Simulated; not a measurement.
# CaF2 (Fluorite) (Fm-3m): settings compared

Aim: see how the results for CaF2 (Fluorite) move with the level of theory and the settings. Levels: revPBE+D3(BJ), revPBE+D4. Tasks: relaxation of cell and atoms.

Program: an electronic-structure code. These are calculated values, not measurements. Logs are shortened: lines on timing, memory, paths and dates and some standing lists are left out, and cuts for length are marked.

## Step 1: The crystal as given

It takes space group Fm-3m (No. 225, cubic). The conventional cell has a = 5.462 Å, b = 5.462 Å, c = 5.462 Å, α = 90.00°, β = 90.00°, γ = 90.00°. Ca (site symmetry m-3m) is surrounded by 8 F at 2.37 Å. Around F (site symmetry -43m) lie 4 Ca at 2.37 Å.

## Step 2: Relaxation of cell and atoms, revPBE+D3(BJ)

input.yaml reads:

```yaml
crystal:
  lattice:
    - [0.0, 2.731, 2.731]
    - [2.731, 0.0, 2.731]
    - [2.731, 2.731, 0.0]
  atoms:
    - { symbol: Ca, position: [0.0, 0.0, 0.0] }
    - { symbol: F, position: [0.75, 0.75, 0.75] }
    - { symbol: F, position: [0.25, 0.25, 0.25] }
hamiltonian:
  xc: revpbe
  pseudopotentials: { kind: paw }
  dispersion: d3bj
kpoints:
  mp_grid: { grid: [8, 8, 8] }
scf:
  occupations: { method: fermi_dirac, width: 0.05 }
output:
  forces: true
  stress: true
relax:
  f_tol: 0.01
  max_steps: 40
  cell: { stress_tol: 0.05 }
```

Potentials or basis: built-in PAW.

The run is started by

```bash
$ dft run input.yaml --threads 2 --pin off --max-ram 5632MiB --backend cpu --events-out ev --progress --plain --runs-dir out
```

Log:

```text
Warning: RAYON_NUM_THREADS=2 ignored (pool sized by the plan → 2); use --threads N
Engine: dft, aarch64-unknown-linux-gnu
Pseudopotentials: kind: paw
Pseudopotential: Ca, paw, valence charge 10, recommended cutoff 420 eV (normal), Ca.paw
Pseudopotential: F, paw, valence charge 7, recommended cutoff 420 eV (normal), F.paw
Functional definition: revPBE
  parameter kappa = 1.245
  parameter beta = 0.06672455060314922
  exchange = pbe_x(kappa = kappa, mu = beta*pi^2/3)
  correlation = pbe_c(beta = beta)
Crystal: 3 atoms, lattice volume = 40.738 Å³
Basis set: ecut = 420 eV, 821 PW (Γ), exchange–correlation on 54×54×54 points (8 copies of the dense FFT grid, shifted against one another)
Bands: 16, of which v1, the nominal top of the filled ones, is band 12 counted from 1 (11 counted from 0)
Symmetry: 48 space group operations
Space group: Fm-3m (ITA 225), of the structure as read, at distance tolerance 3.4e-5 Å
k-points: 29 of 512
Non-local potential: Ca, projectors of the file, l = 0: 3, l = 1: 2, l = 2: 2
Non-local potential: F, projectors of the file, l = 0: 2, l = 1: 2, l = 2: 1
PAW form: soft (Blöchl's): semilocal exchange-correlation on the pseudo side does not see the compensation charge
PAW frozen core: Ca, regenerated for the run's functional, and the local potential with it (the file was generated under x = pbe(κ = 0.804, μ = 0.2195149727645171), c = pbe(β = 0.06672455060314922))
PAW frozen core: F, regenerated for the run's functional, and the local potential with it (the file was generated under x = pbe(κ = 0.804, μ = 0.2195149727645171), c = pbe(β = 0.06672455060314922))
PAW one-centre angular grid: Ca, 110 points (default); XC on 64 Gauss nodes
PAW one-centre angular grid: F, 110 points (default); XC on 64 Gauss nodes
Initial density: superposition of atomic densities (neutral atoms: chi_scale 0, normalization atom), corrected by the library's trained network
Initial wavefunctions: pseudopotential atomic-orbital guess
Functional: x = revpbe(κ = 1.245, μ = 0.2195149727645171), c = pbe(β = 0.06672455060314922)
SCF iter   1: F=—  HF=-3446.657763 eV  |F-HF|=—  |Δ(HF+E_count)|=         —  Δρ=5.18e-3  dr2=9.54e-3  ethr=1.77e-3  ⟨swp⟩=7.1  Hψ=2874  notcnv=0
preconditioner: auto → none  [insulator: Δε(μ)=7.641 eV  Ē_g=18.575 eV  σ=0.050 eV  W_gap=1.00  n_scr=14 (ndim 8)  ℏωp=27.3 eV  f_vac=0.118  D(μ)=0.00/eV (n_scr^D=0)  ε∞_Penn≈3.2]
SCF iter   2: F=—  HF=-3446.657345 eV  |F-HF|=—  |Δ(HF+E_count)|=   4.17e-4  Δρ=3.96e-3  dr2=2.95e-3  ethr=3.98e-5  ⟨swp⟩=2.1  Hψ=1095  notcnv=0
SCF iter   3: F=—  HF=-3446.656507 eV  |F-HF|=—  |Δ(HF+E_count)|=   8.38e-4  Δρ=9.70e-4  dr2=1.58e-4  ethr=1.23e-5  ⟨swp⟩=2.0  Hψ=704  notcnv=0
SCF iter   4: F=—  HF=-3446.656601 eV  |F-HF|=—  |Δ(HF+E_count)|=   9.37e-5  Δρ=2.68e-4  dr2=2.75e-5  ethr=6.57e-7  ⟨swp⟩=2.2  Hψ=758  notcnv=0
SCF iter   5: F=—  HF=-3446.656229 eV  |F-HF|=—  |Δ(HF+E_count)|=   3.72e-4  Δρ=2.17e-5  dr2=1.28e-7  ethr=1.15e-7  ⟨swp⟩=2.1  Hψ=734  notcnv=0
SCF iter   6: F=-3446.656229 eV  HF=-3446.656229 eV  |F-HF|=4.58e-8  |Δ(HF+E_count)|=   9.77e-8  Δρ=1.38e-5  dr2=6.92e-8  ethr=4.17e-10  ⟨swp⟩=4.0  Hψ=1562  notcnv=0
SCF 1 converged in 6 iterations: F = -3446.656229 eV  dr2 = 6.92e-8
relax step   1: F+E_penalty+E_count = -3446.65622875 eV  Δ(F+E_penalty+E_count) = +0.000e0 eV  max|allowed force component| = 4.819e-18 eV/Å  Δτ_max = 0.0000 Å  P = +1.868 GPa  Ω = 40.738 Å³  (6 SCF iters, dr2 threshold 1.00e-7 eV, accepted)
Crystal: 3 atoms, lattice volume = 41.495 Å³
Basis set: ecut = 420 eV, 869 PW (Γ), exchange–correlation on 54×54×54 points (8 copies of the dense FFT grid, shifted against one another)
Initial density: handed on by an earlier stage of this run
Initial wavefunctions: those handed on with the density
iter 1 solved again at ethr=5.23e-6 eV; its pass at ethr=3.10e-3 eV (dr2=1.26e-3 eV) is discarded
SCF iter   1: F=—  HF=-3446.659577 eV  |F-HF|=—  |Δ(HF+E_count)|=         —  Δρ=1.35e-3  dr2=1.28e-3  ethr=5.23e-6  ⟨swp⟩=1.0  Hψ=2833  notcnv=0
preconditioner: auto → none  [insulator: Δε(μ)=7.524 eV  Ē_g=18.474 eV  σ=0.050 eV  W_gap=1.00  n_scr=14 (ndim 8)  ℏωp=27.0 eV  f_vac=0.132  D(μ)=0.00/eV (n_scr^D=0)  ε∞_Penn≈3.1]
SCF iter   2: F=—  HF=-3446.659212 eV  |F-HF|=—  |Δ(HF+E_count)|=   3.65e-4  Δρ=1.04e-3  dr2=2.49e-4  ethr=5.23e-6  ⟨swp⟩=2.2  Hψ=897  notcnv=0
SCF iter   3: F=—  HF=-3446.658791 eV  |F-HF|=—  |Δ(HF+E_count)|=   4.21e-4  Δρ=3.62e-4  dr2=4.86e-5  ethr=1.04e-6  ⟨swp⟩=2.0  Hψ=783  notcnv=0
[... 20 lines left out ...]
SCF iter   5: F=—  HF=-3446.661578 eV  |F-HF|=—  |Δ(HF+E_count)|=   7.87e-9  Δρ=1.55e-6  dr2=2.72e-10  ethr=1.69e-11  ⟨swp⟩=2.9  Hψ=833  notcnv=0
SCF iter   6: F=-3446.661578 eV  HF=-3446.661578 eV  |F-HF|=5.46e-12  |Δ(HF+E_count)|=   1.49e-9  Δρ=1.29e-7  dr2=2.63e-12  ethr=1.00e-12  ⟨swp⟩=6.0  Hψ=2075  notcnv=0
SCF 4 converged in 6 iterations: F = -3446.661578 eV  dr2 = 2.63e-12
relax step   4: F+E_penalty+E_count = -3446.66157771 eV  Δ(F+E_penalty+E_count) = -3.046e-3 eV  max|allowed force component| = 3.123e-17 eV/Å  Δτ_max = 0.0000 Å  P = +0.173 GPa  Ω = 41.612 Å³  stress off target by 1.73e-1 GPa  SCF on the basis re-selected at this cell (its energy is not comparable with the rows above)  (6 SCF iters)
basis re-selected at this cell: Δ(F+E_penalty+E_count) = -3.046e-3 eV, ΔP = +0.167 GPa vs the last step (what re-selecting the basis moved, of the pressure what is left beyond the Pulay correction that the steps carried, after the strain that the cell walked since its last selection, with what the two solves' SCF thresholds leave and, on support functions, any second-order correction that the steps lacked; it is no measure of the basis error at this ecutwfc). This SCF's stress stands 1.73e-1 GPa from its target on what of the cell is left free (relax.cell.stress_tol is 5.00e-2 GPa) and its largest allowed force component is 3.12e-17 eV/Å (relax.f_tol is 1.00e-2 eV/Å): not within both, so this SCF does not close the relaxation
Crystal: 3 atoms, lattice volume = 41.697 Å³
iter 1 solved again at ethr=6.24e-8 eV; its pass at ethr=3.10e-3 eV (dr2=1.50e-5 eV) is discarded
SCF iter   1: F=—  HF=-3446.661785 eV  |F-HF|=—  |Δ(HF+E_count)|=         —  Δρ=1.47e-4  dr2=1.53e-5  ethr=6.24e-8  ⟨swp⟩=2.0  Hψ=2750  notcnv=0
preconditioner: auto → none  [insulator: Δε(μ)=7.455 eV  Ē_g=18.417 eV  σ=0.050 eV  W_gap=1.00  n_scr=14 (ndim 8)  ℏωp=27.0 eV  f_vac=0.131  D(μ)=0.00/eV (n_scr^D=0)  ε∞_Penn≈3.1]
SCF iter   2: F=—  HF=-3446.661357 eV  |F-HF|=—  |Δ(HF+E_count)|=   4.28e-4  Δρ=1.12e-4  dr2=2.98e-6  ethr=6.24e-8  ⟨swp⟩=2.0  Hψ=809  notcnv=0
SCF iter   3: F=—  HF=-3446.661357 eV  |F-HF|=—  |Δ(HF+E_count)|=   1.20e-8  Δρ=4.02e-5  dr2=5.82e-7  ethr=1.24e-8  ⟨swp⟩=2.0  Hψ=783  notcnv=0
SCF iter   4: F=-3446.661358 eV  HF=-3446.661358 eV  |F-HF|=3.71e-8  |Δ(HF+E_count)|=   9.88e-8  Δρ=1.06e-5  dr2=3.33e-8  ethr=3.12e-10  ⟨swp⟩=3.2  Hψ=1845  notcnv=0
SCF 5 converged in 4 iterations: F = -3446.661358 eV  dr2 = 3.33e-8
relax step   5: F+E_penalty+E_count = -3446.66135762 eV  Δ(F+E_penalty+E_count) = +2.201e-4 eV  max|allowed force component| = 2.005e-17 eV/Å  Δτ_max = 0.0000 Å  P = +0.011 GPa  Ω = 41.697 Å³  energy of the carried Pulay correction = -2.691e-4 eV  (4 SCF iters, dr2 threshold 7.49e-8 eV, accepted)
iter 1 solved again at ethr=8.70e-7 eV; its pass at ethr=3.10e-3 eV (dr2=2.09e-4 eV) is discarded
SCF iter   1: F=—  HF=-3446.662149 eV  |F-HF|=—  |Δ(HF+E_count)|=         —  Δρ=3.24e-5  dr2=1.14e-7  ethr=8.70e-7  ⟨swp⟩=2.3  Hψ=3911  notcnv=0
eigensolver tolerance schedule: the retry pair's looser diagonalisation over-reported the residual by 1829.86 of it (diagonalisation noise at 1.06 of the residual, at the tolerance the schedule requests for it); recorded, not acted on — ethr = c·dr2/N_el stays at c = 1.0e-1
preconditioner: auto → none  [insulator: Δε(μ)=7.450 eV  Ē_g=18.413 eV  σ=0.050 eV  W_gap=1.00  n_scr=14 (ndim 8)  ℏωp=27.0 eV  f_vac=0.131  D(μ)=0.00/eV (n_scr^D=0)  ε∞_Penn≈3.1]
SCF iter   2: F=—  HF=-3446.661728 eV  |F-HF|=—  |Δ(HF+E_count)|=   4.21e-4  Δρ=1.31e-5  dr2=2.11e-8  ethr=4.75e-10  ⟨swp⟩=3.2  Hψ=984  notcnv=0
SCF iter   3: F=—  HF=-3446.661729 eV  |F-HF|=—  |Δ(HF+E_count)|=   3.78e-8  Δρ=6.03e-6  dr2=5.20e-9  ethr=8.80e-11  ⟨swp⟩=2.4  Hψ=788  notcnv=0
SCF iter   4: F=—  HF=-3446.661729 eV  |F-HF|=—  |Δ(HF+E_count)|=   1.65e-8  Δρ=3.37e-6  dr2=2.74e-9  ethr=2.17e-11  ⟨swp⟩=2.2  Hψ=805  notcnv=0
SCF iter   5: F=—  HF=-3446.661729 eV  |F-HF|=—  |Δ(HF+E_count)|=  6.92e-10  Δρ=4.47e-7  dr2=4.29e-11  ethr=1.14e-11  ⟨swp⟩=2.0  Hψ=709  notcnv=0
SCF iter   6: F=-3446.661729 eV  HF=-3446.661729 eV  |F-HF|=8.19e-12  |Δ(HF+E_count)|=  4.00e-11  Δρ=6.91e-8  dr2=1.04e-12  ethr=1.00e-12  ⟨swp⟩=5.0  Hψ=1926  notcnv=0
SCF 6 converged in 6 iterations: F = -3446.661729 eV  dr2 = 1.04e-12
relax step   6: F+E_penalty+E_count = -3446.66172854 eV  Δ(F+E_penalty+E_count) = -3.709e-4 eV  max|allowed force component| = 2.120e-17 eV/Å  Δτ_max = 0.0000 Å  P = +0.019 GPa  Ω = 41.697 Å³  stress off target by 1.90e-2 GPa  SCF on the basis re-selected at this cell (its energy is not comparable with the rows above)  (6 SCF iters)
basis re-selected at this cell: Δ(F+E_penalty+E_count) = -3.709e-4 eV, ΔP = +0.008 GPa vs the last step (what re-selecting the basis moved, of the pressure what is left beyond the Pulay correction that the steps carried, after the strain that the cell walked since its last selection, with what the two solves' SCF thresholds leave and, on support functions, any second-order correction that the steps lacked; it is no measure of the basis error at this ecutwfc). This SCF's stress stands 1.90e-2 GPa from its target on what of the cell is left free (relax.cell.stress_tol is 5.00e-2 GPa) and its largest allowed force component is 2.12e-17 eV/Å (relax.f_tol is 1.00e-2 eV/Å): within both
SCF converged after 6 iterations
Free energy (F): -3446.661729 eV
Harris-Foulkes:  -3446.661729 eV  (|F-HF|=8.19e-12)
Internal energy: -3446.661729 eV  (E = F + TS)
E sigma→0 (E₀):  -3446.661729 eV
Fermi energy:    7.058312 eV
--- Per-component energies (eV) ---
  E_band       = -189.358923
  E_kinetic    = 694.893591
  E_local      = -1808.407380  (includes V_loc(G=0)·N_el)
  E_nonlocal   = 207.782291
  E_hartree    = 645.540431
  E_xc         = -300.410075
  E_vxc        = -379.193720  (∫ρ·V_xc dr)
  E_paw        = -1264.362254  (= ΣΔE_a)
  E_vpaw       = -195.518685  (= ΣTr[D̂ρ^β])
  E_aug_tail   = 0.004111  (compensation charges beyond the density's cutoff)
  E_ewald      = -1620.764321
  E_disp       = -0.867395  (pairwise vdW)
  E_core_change = -0.070728  (= ΣΔE_core)
  E_smearing   = -0.000000  (= −TS)
  E_closure    = -0.000000  (closes the sum)
  Σ components = -3446.661729   (vs F -3446.661729, Δ=0.00e0)
--- Forces (eV/Å), atoms counted from 1 ---
  atom   1  Ca    -0.00000000     0.00000000     0.00000000
  atom   2  F      0.00000000     0.00000000     0.00000000
  atom   3  F     -0.00000000    -0.00000000    -0.00000000
  max |Σ_I F_I| component: 9.25e-18 eV/Å
--- Stress (GPa, compression-positive) ---
        0.019011      -0.000000      -0.000000
       -0.000000       0.019011      -0.000000
       -0.000000      -0.000000       0.019011
  P = ⅓ Tr σ = 0.0190 GPa (0.190 kbar)
--- Relaxed structure (4 steps of the walk, 4 accepted, 2 SCFs on fresh bases) ---
  F+E_penalty+E_count = -3446.66172854 eV   max|allowed force component| = 2.120e-17 eV/Å   (the final SCF, on the basis selected at the relaxed cell)
  cell:  # Å, volume = 41.6971 Å³
    - [-2.229225264391821e-34, 2.752274974222654, 2.752274974222654]
    - [2.752274974222654, -2.133687038775028e-34, 2.752274974222654]
    - [2.752274974222654, 2.752274974222654, -1.3693812338406897e-34]
  atoms:
    - { symbol: Ca, position: [-3.98211325224244e-35, 1.686506073778312e-35, -2.8618569491519464e-35] }
    - { symbol: F, position: [0.75, 0.75, 0.75] }
    - { symbol: F, position: [0.25, 0.25, 0.25] }
```

Wall time 3.8 s (2 threads of Arm Neoverse V1, shared host); peak memory 0.3 GiB.

What came out:

```yaml
Free_energy: -3446.6617 eV
Relaxed_volume: 13.90 Å³/atom
Relaxed_cell: a = 3.892 Å, b = 3.892 Å, c = 3.892 Å, α = 60.00°, β = 60.00°, γ = 60.00°
Space_group_after_relaxing_to_0.05_Å: Fm-3m (No. 225)
Energy_gained_by_relaxing: 1.8 meV/atom
Ionic_steps: 6
Pressure_after_relaxing: 0.0 GPa
Band_gap_on_the_k_mesh: 7.45 eV
```

The path:
```csv
step,energy change (eV),largest force (eV/Å),volume (Å³)
1,0.0000,0.0000,40.74
2,-0.0026,0.0000,41.49
3,-0.0023,0.0000,41.61
4,-0.0053,0.0000,41.61
5,-0.0051,0.0000,41.70
6,-0.0055,0.0000,41.70
```

Final structure:
```cif
data_structure
_symmetry_space_group_name_H-M 'P 1'
_symmetry_Int_Tables_number 1
_cell_length_a 3.8923
_cell_length_b 3.8923
_cell_length_c 3.8923
_cell_angle_alpha 60.000
_cell_angle_beta 60.000
_cell_angle_gamma 60.000
_cell_volume 41.70
loop_
_atom_site_label
_atom_site_type_symbol
_atom_site_fract_x
_atom_site_fract_y
_atom_site_fract_z
_atom_site_occupancy
Ca1 Ca 0.00000 0.00000 0.00000 1
F1 F 0.75000 0.75000 0.75000 1
F2 F 0.25000 0.25000 0.25000 1
```

Caveat: the plane-wave basis is chosen anew once the cell has moved, so the energies of steps on either side of that aren't comparable; the pressure holds a Pulay correction of +0.5 GPa for the finite cutoff; the PAW data sets come from PBE, with cores solved anew for the run's functional, which leaves a small shift of forces and pressure. Zero-point motion and thermal expansion aren't in these numbers.

## Step 3: Relaxation of cell and atoms, revPBE+D4

input.yaml: that of step 2 with these lines changed.

```diff
@@ -12,3 +12,3 @@
   pseudopotentials: { kind: paw }
-  dispersion: d3bj
+  dispersion: d4
 kpoints:
@@ -20,2 +20,6 @@
   stress: true
+  write_density: true
+  write_potential: true
+  elf: true
+  volumetric_format: npy
 relax:
```

Potentials or basis: built-in PAW.

The run is started by

```bash
$ dft run input.yaml --threads 2 --pin off --max-ram 5632MiB --backend cpu --events-out ev --progress --plain --runs-dir out
```

It took 5.2 s on 2 threads of Arm Neoverse V1, shared host; peak memory 0.3 GiB.

Results (log left out):

- Free energy: -3446.3598 eV
- Relaxed volume: 14.08 Å³/atom
- Relaxed cell: a = 3.909 Å, b = 3.909 Å, c = 3.909 Å, α = 60.00°, β = 60.00°, γ = 60.00°
- Space group after relaxing (to 0.05 Å): Fm-3m (No. 225)
- Energy gained by relaxing: 4.5 meV/atom
- Ionic steps: 6
- Pressure after relaxing: 0.0 GPa
- Band gap on the k mesh: 7.37 eV, indirect (least direct gap 7.62 eV)

The path:
```tsv
step	energy change (eV)	largest force (eV/Å)	volume (Å³)
1	0.0000	0.0000	40.74
2	-0.0082	0.0000	41.92
3	-0.0079	0.0000	42.10
4	-0.0131	0.0000	42.10
5	-0.0128	0.0000	42.24
6	-0.0135	0.0000	42.24
```

Final structure:
```xyz
3
Lattice="0.0000 2.7642 2.7642 2.7642 0.0000 2.7642 2.7642 2.7642 0.0000" Properties=species:S:1:pos:R:3 pbc="T T T"
Ca    0.0000    0.0000    0.0000
F     4.1463    4.1463    4.1463
F     1.3821    1.3821    1.3821
```

Levels at points of the mesh, in eV from the valence-band top:
```
             k point  band 9  band 10  band 11  band 12  band 13  band 14  band 15  band 16
  (0.00, 0.00, 0.00)   -1.97    -0.25    -0.25    -0.25     7.37     9.08     9.08    10.94
 (0.00, 0.00, -0.50)   -1.22    -1.17    -0.80    -0.80     9.28     9.28     9.56    10.70
(0.00, -0.50, -0.50)   -1.58    -0.34    -0.34     0.00     8.18     9.35     9.91    10.62
```

Caveat: the plane-wave basis is chosen anew once the cell has moved, so the energies of steps on either side of that aren't comparable; the pressure holds a Pulay correction of +0.5 GPa for the finite cutoff; the PAW data sets come from PBE, with cores solved anew for the run's functional, which leaves a small shift of forces and pressure.
